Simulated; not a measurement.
# Notes on Na$_{3}$PS$_{4}$

```yaml
crystal:
  lattice:
    - [7.01625, 0.00000, 0.00000]
    - [0.00000, 7.01625, 0.00000]
    - [0.00000, 0.00000, 7.14178]
  atoms:
    - { symbol: Na, position: [0.00000, 0.50000, 0.42810] }
    - { symbol: Na, position: [0.50000, 0.00000, 0.57190] }
    - { symbol: Na, position: [0.50000, 0.00000, 0.07190] }
    - { symbol: Na, position: [0.00000, 0.50000, 0.92810] }
    - { symbol: Na, position: [0.00000, 0.00000, 0.00000] }
    - { symbol: Na, position: [0.50000, 0.50000, 0.50000] }
    - { symbol: P, position: [0.00000, 0.00000, 0.50000] }
    - { symbol: P, position: [0.50000, 0.50000, 0.00000] }
    - { symbol: S, position: [0.31409, 0.34547, 0.16605] }
    - { symbol: S, position: [0.34547, 0.68591, 0.83395] }
    - { symbol: S, position: [0.68591, 0.65453, 0.16605] }
    - { symbol: S, position: [0.65453, 0.31409, 0.83395] }
    - { symbol: S, position: [0.81409, 0.15453, 0.33395] }
    - { symbol: S, position: [0.84547, 0.81409, 0.66605] }
    - { symbol: S, position: [0.18591, 0.84547, 0.33395] }
    - { symbol: S, position: [0.15453, 0.18591, 0.66605] }
```

Method: PBE, no spin polarisation; PAW, plane waves to 420 eV, 4×4×4 Γ-centred mesh, fermi-dirac occupations (width 0.1 eV), atoms fixed.

- Forces: The largest is on S9 (and as large on other atoms): 0.07 eV/Å, components (-0.06, 0.00, 0.04). It makes 147° with the line to a nearest neighbour, P8 at 2.07 Å, pointing away from it.
- Stress: The pressure is 0.2 GPa (compression positive), so with the atoms held at these fractions the cell is close to zero pressure.
- Electronic structure: The gap is 2.27 eV, direct at the points sampled.
- Band edges: Within 0.7 eV of the edges, the states project mainly on S p (98 %) below the gap and on S p (49 %) and P s (29 %) above it.
- Charges: Bader charges in e: Na +0.85, P +1.27, S -0.96. In the mean P gives up most and S takes most.

Origin: a database entry at a rescaled volume.

Time and hardware: the run behind this (16 atoms in its input) took 2.6 min on one thread (processor not recorded). The program was a development build.
